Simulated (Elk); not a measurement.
# Band table of Ge

```
CELL_PARAMETERS angstrom
-2.57449 2.57449 1.39741
2.57449 -2.57449 1.39741
2.57449 2.57449 -1.39741
ATOMIC_POSITIONS crystal
Ge 0.25000 0.75000 0.50000
Ge 0.50000 0.50000 0.00000
```

Atom numbers follow the list: Ge1, Ge2.

Structure from Materials Project entry mp-78 (possibly hypothetical), not relaxed further.

Theory: Elk 11.2.3 with local patches, DFT, PBE, all-electron APW+lo, Dirac cores, scalar-relativistic bands with second-variational spin-orbit coupling.

Sampling and basis: a Γ-centred 12×12×12 k mesh, Fermi–Dirac smearing of 0.0544 eV, R·Kmax = 8 on the mean sphere radius, lmax = 10, no spin polarisation; no run of a second program bears this one out, and levels, gaps and moments can depend on Elk's basis and start; second-variational spin–orbit splittings of p shells run somewhat low.

Path points, in fractions of the reciprocal vectors: Γ (0.000, 0.000, 0.000), X (0.000, 0.000, 0.500), M (-0.500, 0.500, 0.500), Z (0.324, 0.324, -0.324), Z0 (-0.324, 0.676, 0.324), P (0.250, 0.250, 0.250). Levels in eV from the Fermi level, one of each degenerate spinor pair; bands 21 to 43, counted from the lowest band of the run. The gap is zero.

```
# k(1/Å) point b21 b23 b25 b27 b29 b31 b33 b35 b37 b39 b41 b43
0.000 Γ -13.31 -4.07 -2.43 -2.26 3.28 7.45 7.75 8.16 8.42 11.49 12.47 13.68
0.288 - -13.00 -6.01 -2.01 -1.05 4.80 5.38 6.22 8.12 8.39 12.21 12.69 13.35
0.575 - -12.09 -8.50 -1.02 0.33 2.78 3.93 7.70 7.86 8.52 11.63 11.87 16.60
0.863 X -10.57 -10.57 0.60 0.60 1.92 1.92 7.57 7.57 11.36 11.36 13.48 13.48
1.150 - -10.29 -10.29 -2.09 -2.08 4.99 5.05 7.19 7.24 12.28 12.29 13.79 13.81
1.438 - -9.52 -9.52 -4.67 -4.66 6.34 6.38 9.06 9.11 14.18 14.22 14.79 14.85
1.726 M -8.88 -8.88 -5.92 -5.92 6.17 6.17 11.06 11.06 15.35 15.35 16.97 16.97
2.031 - -10.29 -8.54 -5.58 -3.81 6.31 6.44 8.32 10.25 12.48 14.36 14.43 15.27
2.336 - -11.94 -7.52 -4.62 -0.10 3.82 7.19 7.28 8.20 8.92 13.05 13.21 13.71
2.641 - -12.97 -5.82 -3.24 0.11 4.17 4.83 7.86 8.11 8.14 12.33 12.72 12.94
2.946 Γ -13.31 -4.07 -2.43 -2.26 3.28 7.45 7.75 8.16 8.42 11.49 12.47 13.68
3.237 - -12.99 -3.78 -2.14 -1.98 3.58 5.61 5.68 7.23 7.45 11.24 11.26 11.61
3.528 - -12.04 -2.95 -1.39 -1.22 1.95 1.98 4.49 5.34 5.45 10.46 10.59 12.45
3.819 - -10.49 -2.28 -1.25 -0.86 -0.68 -0.49 3.48 3.52 6.01 11.63 11.82 13.89
4.110 - -8.50 -4.43 -3.64 -1.91 -1.86 1.08 4.22 4.28 8.15 13.29 13.51 15.85
4.401 Z -7.43 -6.46 -3.83 -3.62 -3.59 3.81 6.59 6.69 10.90 14.04 14.21 17.67
4.748 - -7.76 -6.18 -4.21 -2.38 -0.65 1.09 4.18 6.78 10.75 10.98 13.74 13.96
5.095 - -8.05 -6.39 -2.63 -2.03 -1.34 2.48 3.57 5.51 8.82 11.56 12.48 13.36
5.443 - -7.76 -6.18 -4.21 -2.38 -0.65 1.09 4.18 6.78 10.75 10.98 13.74 13.96
5.790 Z0 -7.43 -6.46 -3.83 -3.62 -3.59 3.81 6.59 6.69 10.90 14.04 14.21 17.67
6.054 - -8.09 -7.78 -4.87 -4.86 -1.22 6.69 9.14 9.25 13.82 13.85 13.95 16.67
6.318 - -8.70 -8.58 -5.65 -5.65 2.29 8.75 10.79 10.84 13.68 15.01 15.07 16.63
6.583 M -8.88 -8.88 -5.92 -5.92 6.17 6.17 11.06 11.06 15.35 15.35 16.97 16.97
7.445 X -10.57 -10.57 0.60 0.60 1.92 1.92 7.57 7.57 11.36 11.36 13.48 13.48
7.727 - -10.28 -10.28 0.74 0.75 2.18 2.19 4.87 4.87 13.32 13.32 14.44 14.45
8.008 - -9.41 -9.41 0.02 0.05 2.70 2.72 2.98 2.99 12.08 12.11 13.27 13.30
8.289 - -8.04 -8.04 -2.65 -2.63 3.44 3.50 4.08 4.15 9.50 9.53 10.56 10.58
8.570 P -6.89 -6.87 -4.35 -4.33 4.16 4.31 4.82 5.00 8.12 8.12 9.27 9.28
```

Cost: a run of the Elk calculation behind this (2 atoms in its input) took 9.3 min on one thread of Arm Neoverse N1. The command was `OMP_NUM_THREADS=1 elk`. The host was shared, so the time is rough.
